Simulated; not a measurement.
# SnS (Fm-3m): convergence with smearing width

Aim: find how far smearing width must go before the results for SnS settle, at PBE0. This setting moves, with any that are tied to it; all else stays.

All numbers are computed with an electronic-structure code; they aren't measurements. Logs are shortened: lines on timing, memory, paths and dates and some standing lists are left out, and cuts for length are marked.

### Step 1. The structure

Symmetry: Fm-3m, No. 225, cubic system. Conventional cell: a = 5.800 Å, b = 5.800 Å, c = 5.800 Å, α = 90.00°, β = 90.00°, γ = 90.00°. Around Sn (site symmetry m-3m) lie 6 S at 2.90 Å. S (site symmetry m-3m) is surrounded by 6 Sn at 2.90 Å.

Measurements of this composition are mostly on another form, of space group No. 62.

### Step 2. With smearing width 0.3 eV

Contents of input.yaml:

```yaml
crystal:
  lattice:
    - [0.0, 2.9, 2.9]
    - [2.9, 0.0, 2.9]
    - [2.9, 2.9, 0.0]
  atoms:
    - { symbol: Sn, position: [0.5, 0.5, 0.5] }
    - { symbol: S, position: [0.0, 0.0, 0.0] }
hamiltonian:
  xc: pbe0
  pseudopotentials: { kind: paw }
kpoints:
  mp_grid: { grid: [4, 4, 4] }
scf:
  occupations: { method: cold, width: 0.3 }
output:
  forces: true
  stress: true
  eigenvalues: true
```

Potentials or basis: built-in PAW.

The run is started by

```
dft run input.yaml --threads 2 --pin off --max-ram 5632MiB --backend cpu --events-out ev --progress --plain --runs-dir out
```

The program printed:

```text
Warning: output.stress: scf.convergence.dr2_threshold = 1e-7 eV (the SCF's general default) is looser than the 2e-10 eV advised for a printed stress (1e-10 eV for each atom of the cell: 2). What an SCF threshold leaves in a stress goes as its square root, and in the free energy as the threshold itself, and one threshold admits the most on a small cell: of the crystals measured, under no hybrid functional and no lock of the moments, on runs that ended without the residual-converged pass, on stresses that held no estimate of that error, the worst erred by over 100 MPa in a component at 1e-7 eV an atom and by under 5 at 1e-10. Set scf.convergence.dr2_threshold to 2e-10 eV or tighter. The threshold is an SCF's pass mark: one that does not reach it within its budget of iterations ends unconverged, or closes short of it on a stop that the run arms, and scf.convergence.dr2_threshold's page says what that costs each kind of run
Warning: output.stress: scf.exx.energy_threshold = 1e-6 eV is looser than the 2e-8 eV advised for a stress under a hybrid functional (1e-8 eV for each atom of the cell: 2). Every SCF of the exchange loop can meet its threshold on dr2 while the loop round them stops early: no threshold on dr2 bounds what that leaves in the stress. Set scf.exx.energy_threshold to 2e-8 eV or tighter. The threshold is the loop's pass mark: a loop that does not reach it within its budget of cycles ends unconverged, and scf.exx.energy_threshold's page has the law
Warning: RAYON_NUM_THREADS=2 ignored (pool sized by the plan → 2); use --threads N
Engine: dft, aarch64-unknown-linux-gnu
Pseudopotentials: kind: paw
Pseudopotential: Sn, paw, valence charge 14, recommended cutoff 420 eV (normal), Sn.paw
Pseudopotential: S, paw, valence charge 6, recommended cutoff 420 eV (normal), S.paw
Functional definition: PBE0
  parameter a = 0.25
  parameter kappa = 0.804
  parameter beta = 0.06672455060314922
  exchange = (1 - a)*pbe_x(kappa = kappa, mu = beta*pi^2/3) + a*exact_x
  correlation = pbe_c(beta = beta)
Crystal: 2 atoms, lattice volume = 48.778 Å³
Basis set: ecut = 420 eV, 941 PW (Γ), exchange–correlation on 60×60×60 points (8 copies of the dense FFT grid, shifted against one another)
Bands: 14, of which v1, the nominal top of the filled ones, is band 10 counted from 1 (9 counted from 0)
Symmetry: 48 space group operations
Space group: Fm-3m (ITA 225), of the structure as read, at distance tolerance 3.7e-5 Å
k-points: 8 of 64
Non-local potential: Sn, projectors of the file, l = 0: 2, l = 1: 2, l = 2: 2, l = 3: 2
Non-local potential: S, projectors of the file, l = 0: 2, l = 1: 2, l = 2: 2
PAW form: soft (Blöchl's): semilocal exchange-correlation on the pseudo side does not see the compensation charge
PAW frozen core: Sn, regenerated for the run's functional, and the local potential with it (the file was generated under x = pbe(κ = 0.804, μ = 0.2195149727645171), c = pbe(β = 0.06672455060314922))
[... 53 lines left out ...]
--- Per-component energies (eV) ---
  E_band       = -143.545183
  E_kinetic    = 289.309546
  E_local      = -1052.986434  (includes V_loc(G=0)·N_el)
  E_nonlocal   = -5.277838
  E_hartree    = 602.724082
  E_xc         = -367.715986
  E_vxc        = -141.819617  (∫ρ·V_xc dr)
  E_exx        = -55.366214  (= α·E_x^exact, valence–valence)
  E_paw        = -4794.218069  (= ΣΔE_a)
  E_vpaw       = -327.486614  (= ΣTr[D̂ρ^β])
  E_aug_tail   = 0.000001  (compensation charges beyond the density's cutoff)
  E_ewald      = -1547.667846
  E_core_change = 0.184835  (= ΣΔE_core)
  E_smearing   = 0.000000  (= −TS)
  E_closure    = -0.000003  (closes the sum)
  E_count      = -0.000001  (occupations off the electron count; not in F)
  Σ components = -6931.013926   (vs F -6931.013926, Δ=0.00e0)
--- Forces (eV/Å), atoms counted from 1 ---
  atom   1  Sn     0.00000000    -0.00000000    -0.00000000
  atom   2  S     -0.00000000     0.00000000     0.00000000
  max |Σ_I F_I| component: 1.72e-29 eV/Å
--- Stress (GPa, compression-positive) ---
       -1.620722      -0.000000       0.000000
       -0.000000      -1.620722       0.000000
        0.000000       0.000000      -1.620722
  P = ⅓ Tr σ = -1.6207 GPa (-16.207 kbar)
--- Band table (eV; the first three rows and the last of 8) ---
  k-point 0: bands = ["-15.8922", "-15.8922", "-15.8873", "-15.8873", "-15.8873", "-7.7097", "2.8277", "4.9912", "4.9912", "4.9912", "14.4392", "14.4392", "14.4392", "15.3741"]
  k-point 1: bands = ["-15.8982", "-15.8982", "-15.8862", "-15.8782", "-15.8782", "-7.2009", "0.4708", "5.0879", "5.0879", "6.9910", "11.5164", "12.0066", "12.0066", "15.8611"]
  k-point 2: bands = ["-15.9049", "-15.9049", "-15.8848", "-15.8685", "-15.8685", "-6.5091", "-1.2107", "5.2290", "5.2290", "8.4987", "9.4669", "10.6439", "10.6439", "17.8512"]
  k-point 7: bands = ["-15.9228", "-15.8919", "-15.8797", "-15.8797", "-15.8612", "-6.1008", "0.3276", "2.2444", "2.2444", "6.8526", "10.9923", "13.9027", "13.9027", "17.3275"]
```

It took 8.2 s on 2 threads of Arm Neoverse V1, shared host; peak memory 0.62 GiB.

What came out:

| Quantity | Value |
| --- | --- |
| Free energy | -6931.0139 eV |
| Pressure | -1.6 GPa |
| Band gap on the k mesh | 0.97 eV, direct |

### Step 3. With smearing width 0.2 eV

Changes to input.yaml since step 2:

```diff
@@ -14,3 +14,3 @@
 scf:
-  occupations: { method: cold, width: 0.3 }
+  occupations: { method: cold, width: 0.2 }
 output:
```

Potentials or basis: built-in PAW.

The run is started by

```
dft run input.yaml --threads 2 --pin off --max-ram 5632MiB --backend cpu --events-out ev --progress --plain --runs-dir out
```

Run time: 8.1 s. Hardware: 2 threads of Arm Neoverse V1, shared host; peak memory 0.62 GiB.

Results:

```
Free energy            : -6931.0139 eV
Pressure               : -1.6 GPa
Band gap on the k mesh : 0.97 eV, direct
```

### Step 4. With smearing width 0.15 eV

Changes to input.yaml since step 3:

```diff
@@ -14,3 +14,3 @@
 scf:
-  occupations: { method: cold, width: 0.2 }
+  occupations: { method: cold, width: 0.15 }
 output:
```

The run is started by

```
dft run input.yaml --threads 2 --pin off --max-ram 5632MiB --backend cpu --events-out ev --progress --plain --runs-dir out
```

Wall time 8.1 s (2 threads of Arm Neoverse V1, shared host); peak memory 0.62 GiB.

What came out:

```yaml
Free_energy: -6931.0139 eV
Pressure: -1.6 GPa
Band_gap_on_the_k_mesh: 0.97 eV, direct
```

### Step 5. With smearing width 0.1 eV

Changes to input.yaml since step 4:

```diff
@@ -14,3 +14,3 @@
 scf:
-  occupations: { method: cold, width: 0.15 }
+  occupations: { method: cold, width: 0.1 }
 output:
```

The run is started by

```
dft run input.yaml --threads 2 --pin off --max-ram 5632MiB --backend cpu --events-out ev --progress --plain --runs-dir out
```

Wall time 8 s (2 threads of Arm Neoverse V1, shared host); peak memory 0.62 GiB.

Results:

- Free energy: -6931.0139 eV
- Pressure: -1.6 GPa
- Band gap on the k mesh: 0.97 eV, direct

### Step 6. With smearing width 0.05 eV

Changes to input.yaml since step 5:

```diff
@@ -14,3 +14,3 @@
 scf:
-  occupations: { method: cold, width: 0.1 }
+  occupations: { method: cold, width: 0.05 }
 output:
```

Potentials or basis: built-in PAW.

The run is started by

```
dft run input.yaml --threads 2 --pin off --max-ram 5632MiB --backend cpu --events-out ev --progress --plain --runs-dir out
```

Wall time 7.9 s (2 threads of Arm Neoverse V1, shared host); peak memory 0.62 GiB.

It converged, with:

| Quantity | Value |
| --- | --- |
| Free energy | -6931.0139 eV |
| Pressure | -1.6 GPa |
| Band gap on the k mesh | 0.97 eV, direct |

### Step 7. With smearing width 0.025 eV

Changes to input.yaml since step 6:

```diff
@@ -14,3 +14,3 @@
 scf:
-  occupations: { method: cold, width: 0.05 }
+  occupations: { method: cold, width: 0.025 }
 output:
```

The run is started by

```
dft run input.yaml --threads 2 --pin off --max-ram 5632MiB --backend cpu --events-out ev --progress --plain --runs-dir out
```

Wall time 7.9 s (2 threads of Arm Neoverse V1, shared host); peak memory 0.62 GiB.

The run converged. Its results:

| Item | Value |
| --- | --- |
| Free energy | -6931.0139 eV |
| Pressure | -1.6 GPa |
| Band gap on the k mesh | 0.97 eV, direct |

### Step 8. With smearing width 0.01 eV

Changes to input.yaml since step 7:

```diff
@@ -14,3 +14,3 @@
 scf:
-  occupations: { method: cold, width: 0.025 }
+  occupations: { method: cold, width: 0.01 }
 output:
```

The run is started by

```
dft run input.yaml --threads 2 --pin off --max-ram 5632MiB --backend cpu --events-out ev --progress --plain --runs-dir out
```

Run time: 8 s. Hardware: 2 threads of Arm Neoverse V1, shared host; peak memory 0.62 GiB.

Results (log left out):

```yaml
Free_energy: -6931.0139 eV
Pressure: -1.6 GPa
Band_gap_on_the_k_mesh: 0.97 eV, direct
```

### Step 9. With smearing width 0.005 eV

Changes to input.yaml since step 8:

```diff
@@ -14,3 +14,3 @@
 scf:
-  occupations: { method: cold, width: 0.01 }
+  occupations: { method: cold, width: 0.005 }
 output:
```

Potentials or basis: built-in PAW.

The run is started by

```
dft run input.yaml --threads 2 --pin off --max-ram 5632MiB --backend cpu --events-out ev --progress --plain --runs-dir out
```

Wall time 7.9 s (2 threads of Arm Neoverse V1, shared host); peak memory 0.62 GiB.

The run converged. Its results:

```
Free energy            : -6931.0139 eV
Pressure               : -1.6 GPa
Band gap on the k mesh : 0.97 eV, direct
```

### Step 10. The series at a glance

| smearing width | energy less the tightest run, at zero smearing (meV/atom) | SCF cycles | CPU time (s) | peak memory (GiB) |
| --- | --- | --- | --- | --- |
| 0.3 eV | 0.00 | 18 | 15 | 0.62 |
| 0.2 eV | 0.00 | 17 | 14 | 0.62 |
| 0.15 eV | 0.00 | 18 | 14 | 0.62 |
| 0.1 eV | 0.00 | 15 | 14 | 0.62 |
| 0.05 eV | 0.00 | 14 | 14 | 0.62 |
| 0.025 eV | 0.00 | 14 | 14 | 0.62 |
| 0.01 eV | 0.00 | 14 | 14 | 0.62 |
| 0.005 eV | 0.00 | 14 | 14 | 0.62 |

Against the tightest run, the energy stays within 1 meV/atom from 0.3 eV on. The tightest run that finished is the yardstick and may itself not be fully converged.

Caveats: all runs use coarse meshes; spin-orbit coupling is left out, which moves the levels of the heavy elements; the PAW data sets come from PBE, with cores solved anew for the run's functional, which leaves a small shift of forces and pressure; the thresholds are loose for stress.
